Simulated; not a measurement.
Crystal: TiRh3.

```xyz
4
Lattice="3.8220 0.0000 0.0000 0.0000 3.8220 0.0000 0.0000 0.0000 3.8220" Properties=species:S:1:pos:R:3 pbc="T T T"
Rh    1.9110    1.9110    0.0000
Rh    1.9110    0.0000    1.9110
Rh    0.0000    1.9110    1.9110
Ti    0.0000    0.0000    0.0000
```

| Item | Value |
| --- | --- |
| Program | unnamed code |
| Task | relaxation of cell and atoms |
| Functional | PBEsol |
| Potentials or basis | built-in PAW |
| Cutoff | 420 eV (not typed: the program's choice for these potentials) |
| k mesh | 7 × 7 × 7 |
| Occupations | fermi-dirac, width 0.05 eV |
| Spin | no spin polarisation |

At the start: volume 13.96 Å³/atom.

Q: How do energy, volume and symmetry change on relaxing?

A: It ends after 5 steps and the volume is 13.72 Å³/atom (-1.7 %); space group Pm-3m (No. 221, to 0.05 Å).

The path:
```
step  energy change (eV)  largest force (eV/Å)  volume (Å³)
   1              0.0000                0.0000        55.83
   2             -0.0040                0.0000        54.07
   3             -0.0134                0.0000        54.90
   4             -0.0134                0.0000        54.88
   5             -0.0129                0.0000        54.88
```

Final structure:
```
CELL_PARAMETERS angstrom
3.80015 0.00000 0.00000
0.00000 3.80015 0.00000
0.00000 0.00000 3.80015
ATOMIC_POSITIONS crystal
Rh 0.50000 0.50000 0.00000
Rh 0.50000 0.00000 0.50000
Rh 0.00000 0.50000 0.50000
Ti 0.00000 0.00000 0.00000
```

Caveat: the plane-wave basis is chosen anew once the cell has moved, so the energies of steps on either side of that aren't comparable; the PAW data sets come from PBE, with cores solved anew for the run's functional, which leaves a small shift of forces and pressure.

Timing: the PBEsol cell relaxation behind this (4 atoms in its input) took 7.9 s of wall time on 2 threads of Arm Neoverse V1, with a peak memory of 0.36 GiB. Launch command: `dft run input.yaml --threads 2 --pin off --max-ram 5632MiB --backend cpu --events-out ev --progress --plain --runs-dir out`. The host was shared with other jobs. The program was a development build.
